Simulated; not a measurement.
The following input was run with an electronic-structure code.

```yaml
crystal:
  lattice:
    - [2.904, 0.0, 0.0]
    - [0.0, 2.904, 0.0]
    - [0.0, 0.0, 8.954]
  atoms:
    - { symbol: Ti, position: [0.0, 0.5, 0.608] }
    - { symbol: Ti, position: [0.5, 0.0, 0.392] }
    - { symbol: Cd, position: [0.0, 0.5, 0.13] }
    - { symbol: Cd, position: [0.5, 0.0, 0.87] }
basis:
  ecutwfc: 500
kpoints:
  mp_grid: { grid: [14, 14, 6] }
hamiltonian:
  xc: r2scan
scf:
  occupations: { method: gaussian, width: 0.1 }
output:
  forces: true
  stress: true
  eigenvalues: true
relax:
  adjacent_minimum: "off"
  f_tol: 0.01
  max_steps: 40
```

Command:
```bash
dft run input.yaml --threads 1 --pin off --max-ram 2560MiB --backend cpu --events-out ev --progress --plain --runs-dir out
```

Computed with an electronic-structure code, DFT r2SCAN, scalar-relativistic, plane waves, PAW.

Part of what the program printed, abridged (final results; tables in files aren't shown):

```
SCF 5 converged in 2 iterations: F = -21545.416563 eV  dr2 = 1.55e-8
SCF converged after 2 iterations
Free energy (F): -21545.416563 eV
Harris-Foulkes:  -21545.416563 eV  (|F-HF|=7.28e-12)
Internal energy: -21545.399906 eV  (E = F + TS)
E sigma→0 (E₀):  -21545.408235 eV
Entropy (-TS):   -0.016657 eV (-4.164 meV/atom)
Fermi energy:    14.583592 eV
--- Per-component energies (eV) ---
  E_band       = -1151.329900
  E_kinetic    = 1554.730330
  E_local      = -7947.806545  (includes V_loc(G=0)·N_el)
  E_nonlocal   = 79.458908
  E_hartree    = 3671.751055
  E_xc         = -524.425846
  E_vxc        = -761.227521  (∫ρ·V_xc dr)
  E_paw        = -10320.219249  (= ΣΔE_a)
  E_vpaw       = -1473.723318  (= ΣTr[D̂ρ^β])
  E_aug_tail   = 0.000189  (compensation charges beyond the density's cutoff)
  E_vtau       = 53.737666  (kinetic-family band-sum trace: ∫τ·v_τ [+ j·A + Jᵃ·Aᵃ] dr)
  E_ewald      = -8057.252293
  E_core_change = -1.636456  (= ΣΔE_core)
  E_smearing   = -0.016657  (= −TS)
--- Forces (eV/Å), atoms counted from 1 ---
  atom   1  Ti     0.00000000     0.00000000    -0.00486534
  atom   2  Ti     0.00000000     0.00000000     0.00486534
  atom   3  Cd     0.00000000     0.00000000    -0.00122501
  atom   4  Cd     0.00000000     0.00000000     0.00122501
--- Stress (GPa, compression-positive) ---
       -1.043356       0.000000       0.000000
        0.000000      -1.043356       0.000000
        0.000000       0.000000      -0.037315
  P = ⅓ Tr σ = -0.7080 GPa (-7.080 kbar)
--- Band table (eV; the first three rows and the last of 144) ---
  k-point 0: bands = ["-91.3508", "-91.3489", "-51.4642", "-51.4642", "-51.4590", "-51.4586", "-51.4586", "-51.4390", "-44.8226", "-44.7116", "-20.1283", "-19.8559", "-19.8559", "-19.7525", "-19.6968", "-19.6968", "4.1750", "4.4270", "4.4801", "4.9257", "5.4084", "5.4084", "5.7776", "5.8265", "5.8265", "5.8339", "5.9379", "8.3407", "9.3522", "12.5724", "13.0233", "14.1549", "14.6244", "15.8473", "15.8473", "16.7036", "17.2094", "17.4586", "17.4586"]
  k-point 1: bands = ["-91.3508", "-91.3489", "-51.4642", "-51.4642", "-51.4590", "-51.4586", "-51.4586", "-51.4390", "-44.8226", "-44.7116", "-20.1283", "-19.8559", "-19.8559", "-19.7525", "-19.6968", "-19.6968", "4.1750", "4.4270", "4.4806", "4.9252", "5.4084", "5.4084", "5.8082", "5.8265", "5.8265", "5.8339", "5.9379", "8.0646", "9.7476", "12.4501", "13.0235", "14.0136", "14.6241", "15.8498", "15.8498", "16.6832", "17.2094", "17.4530", "17.4530"]
  k-point 2: bands = ["-91.3508", "-91.3490", "-51.4642", "-51.4642", "-51.4590", "-51.4586", "-51.4586", "-51.4390", "-44.8226", "-44.7116", "-20.1283", "-19.8559", "-19.8559", "-19.7525", "-19.6968", "-19.6968", "4.1751", "4.4269", "4.4816", "4.9241", "5.4085", "5.4085", "5.8264", "5.8264", "5.8339", "5.8767", "5.9378", "7.7045", "10.4644", "12.0480", "13.0239", "13.7861", "14.6235", "15.8548", "15.8548", "16.6553", "17.2094", "17.4418", "17.4418"]
  k-point 143: bands = ["-91.3432", "-91.3432", "-51.5135", "-51.5135", "-51.5050", "-51.5050", "-51.4402", "-51.4402", "-44.6827", "-44.6827", "-20.2289", "-20.2289", "-19.9664", "-19.9664", "-19.8570", "-19.8570", "4.3854", "4.3854", "4.5847", "4.5847", "5.3612", "5.3612", "5.7118", "5.7118", "6.3349", "6.3349", "12.3026", "12.3026", "13.3024", "13.3024", "14.3233", "14.3233", "16.7564", "16.7564", "17.2226", "17.2226", "17.7469", "17.7469", "18.2650"]
--- Relaxed structure (4 steps of the walk, 4 accepted, 0 SCFs on fresh bases) ---
  F+E_penalty+E_count = -21545.41656328 eV   max|allowed force component| = 4.925e-3 eV/Å
  atoms:
    - { symbol: Ti, position: [0.0, 0.49999999, 0.60905093] }
    - { symbol: Ti, position: [0.49999999, 0.0, 0.39094906] }
    - { symbol: Cd, position: [0.0, 0.49999999, 0.13317378] }
    - { symbol: Cd, position: [0.49999999, 0.0, 0.86682621] }
```

The relaxation met its thresholds.

Time: 2.7 min on 1 thread of Arm Neoverse V2, with other jobs on the host, peak memory 0.87 GiB.